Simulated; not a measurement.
## NiI2 under changes of volume

One of the cells (28.618 Å³/atom); the others are scaled copies at fixed shape and fractional positions:

```xyz
3
Lattice="1.9460 1.1235 6.5447 -1.9460 1.1235 6.5447 0.0000 -2.2470 6.5447" Properties=species:S:1:pos:R:3 pbc="T T T"
I     0.0000    0.0000   14.7255
I     0.0000    0.0000    4.9085
Ni    0.0000    0.0000    0.0000
```

```yaml
Program: an electronic-structure code
Functional: PBEsol
Potentials_or_basis: all-electron LAPW, scalar-relativistic
Cutoff: 224 eV (chosen from the basis error)
Basis_error_allowed: 0.002 eV/atom
k_mesh: 8 × 8 × 8
Occupations: fermi-dirac, width 0.05 eV
Spin: collinear spin, ferromagnetic start
Starting_moments: "[0.0, 0.0, 1.0] μB"
```

```tsv
volume (Å³/atom)	energy over the lowest point (meV/atom)	pressure (GPa)	moment (μB per cell)	largest force (eV/Å)
26.901	0.00	-1.2	1.82	0.788
27.473	5.52	-2.0	1.86	0.874
28.046	13.82	-2.8	1.89	0.952
28.618	24.60	-3.4	1.92	1.023
29.191	37.67	-4.0	1.94	1.087
29.763	52.74	-4.5	1.96	1.146
30.335	?	?	?	?
```

Question: What does the run at 30.335 Å³/atom give?

Answer: Energy over the lowest point 69.59 meV/atom; pressure -5.0 GPa; moment 1.97 μB per cell; largest force 1.199 eV/Å.

Worked out: A Birch-Murnaghan fit of order 3 (a polynomial in V^(-2/3)) to the other rows has its minimum at 26.19 Å³/atom, just outside them, with B0 = V·E''(V) = 45 GPa and B' = 3.7 at fixed shape and positions, which overstates the stiffness. It gives 69.65 meV/atom at 30.335 Å³/atom, against the run's 69.59, and -dE/dV = -5.0 GPa, against -5.0. A parabola through the other rows of the moment, of slope 0.0178 μB per Å³/atom there, extrapolates to 1.97 μB, against the run's 1.97.

Energies are extrapolated to zero smearing.

Caveats: forces of over 1 eV/Å show positions far from the minimum, so gaps and moduli don't describe the material at rest (some runs).

Run times: 7 timed runs behind this (PBEsol single point; inputs of 3 atoms) took 24 to 27 s of wall time each (median 25 s), on 4 threads of AMD EPYC 7R43 (Zen 3). Launch command: `dft run input.yaml --threads 4 --pin off --max-ram 12288MiB --backend cpu --events-out ev --progress --plain --runs-dir out`. The hosts were shared with other jobs. The program was a development build.
